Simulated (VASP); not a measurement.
Set up this calculation in VASP 6.6.1, as the native input.

```
Task                   : relaxation of cell and atoms
Functional             : PBE
Potentials or basis    : VASP PAW PBE potentials, release 64 (Mo_sv, Pt)
Cutoff                 : 520 eV
k mesh                 : 15 × 15 × 15
Occupations            : gaussian, width 0.1 eV
Spin                   : no spin polarisation
Further INCAR settings : ALGO = Normal; EDIFF = 1e-07; IBRION = 2; POTIM = 0.3; EDIFFG = -0.005; NSW = 60; ISIF = 3
```

The structure of MoPt2 lies in POSCAR:

```
MoPt2                                   
1.0
   -1.3893089360      1.9862035216      4.1797702569
    1.3893089360     -1.9862035216      4.1797702569
    1.3893089360      1.9862035216     -4.1797702569
  Mo              Pt            
     1     2
Direct
     1.0000000000000000    1.0000000000000000    0.0000000000000000
     0.6631929609321633    0.6631929609321633    0.0000000000000000
     0.3368070390678365    0.3368070390678365    0.0000000000000000
```

One way to write it, as run:

INCAR

```
SYSTEM = MoPt2
PREC = Accurate
ENCUT = 520
EDIFF = 1E-7
ISMEAR = 0
SIGMA = 0.1
LREAL = .False.
LASPH = .True.
NELM = 120
ALGO = Normal
ISIF = 3
LWAVE = .False.
LCHARG = .False.
GGA = PE
IBRION = 2
NSW = 60
EDIFFG = -0.005
POTIM = 0.3
```

KPOINTS

```
regular mesh
0
Gamma
  15 15 15
  0 0 0
```

Potentials or basis: VASP PAW PBE potentials, release 64 (Mo_sv, Pt).

Run with:

```console
$ cat potpaw_PBE.64/Mo_sv/POTCAR potpaw_PBE.64/Pt/POTCAR > POTCAR
$ mpirun -np 1 vasp_std > vasp.out
```

It gave:

The relaxed volume is 15.38 Å³/atom, the relaxed cell is a = 4.831 Å, b = 4.831 Å, c = 4.831 Å, α = 146.58°, β = 131.45°, γ = 60.22° and the space group after relaxing (to 0.05 Å) is Immm (No. 71). The energy gained by relaxing is 0.0 meV/atom. The ionic steps are 2. The pressure after relaxing is 0.0 GPa and the band gap on the k mesh is none (metal or under the smearing width).

Wall time 14 min on 1 thread of Intel(R) Xeon(R) Platinum 8175M CPU @ 2.50GHz (Skylake/Cascade Lake) (shared host), peak memory 0.6 GiB.
